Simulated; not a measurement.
**Cu2O**

The computed numbers are results of PBE with spin–orbit coupling (two-component spinors) in a plane-wave PAW code at 420 eV, 8×8×8 k-mesh, Gaussian smearing of 0.05 eV. The datasets are the program's generated set soft_2.

```
CELL_PARAMETERS angstrom
4.29862 0.00000 0.00000
0.00000 4.29862 0.00000
0.00000 0.00000 4.29862
ATOMIC_POSITIONS crystal
Cu 0.25000 0.25000 0.25000
Cu 0.25000 0.75000 0.75000
Cu 0.75000 0.75000 0.25000
Cu 0.75000 0.25000 0.75000
O 0.00000 0.00000 0.00000
O 0.50000 0.50000 0.50000
```

The chain of runs began from a cell as deposited in COD, expanded in volume. Of that entry: the entry's cell lengths or inner coordinates differ somewhat from later room-temperature determinations.

The cell has space group Pn-3m (read at 0.01 Å). In it the stress is -0.03, -0.03, -0.03, 0.00, 0.00, 0.00 GPa and the largest force component 0.000 eV/Å. Each change below starts from this cell, without further relaxation. Stress is in GPa, positive in compression, in the order xx, yy, zz, yz, xz, xy; energies are counted from the cell above.

One atom was moved along a Cartesian axis, and these forces appeared. Which atom, and about how far?
```
atom  Fx (eV/Å)      Fy      Fz
 Cu1      0.063   0.125   0.075
 Cu2      1.467  -1.467  -1.688
 Cu3     -0.125  -0.063   0.075
 Cu4     -0.062   0.062  -0.097
  O5     -0.956   0.956   0.954
  O6     -0.386   0.386   0.681
```

Atom 2 (Cu) is moved by 0.20 Å along z; the energy changes by 171.8 meV per cell.

A single strain component, atoms carried along, gave the stress -1.05, -1.25, -1.05, 0.00, 0.00, 0.00. Which component, and about how large?

An engineering strain of 1 % in yy; the energy changes by 3.4 meV per cell.

Timing: 3 timed runs behind this (inputs of 6 atoms) took 27 s to 1.7 min of wall time each, on 4 threads of Intel Xeon Platinum 8488C (Sapphire Rapids). Launch command: `dft run input.yaml --threads 4 --pin off --max-ram 7168MiB --backend cpu --events-out ev --progress --plain --runs-dir out`. The hosts were shared, and the program was a development build.
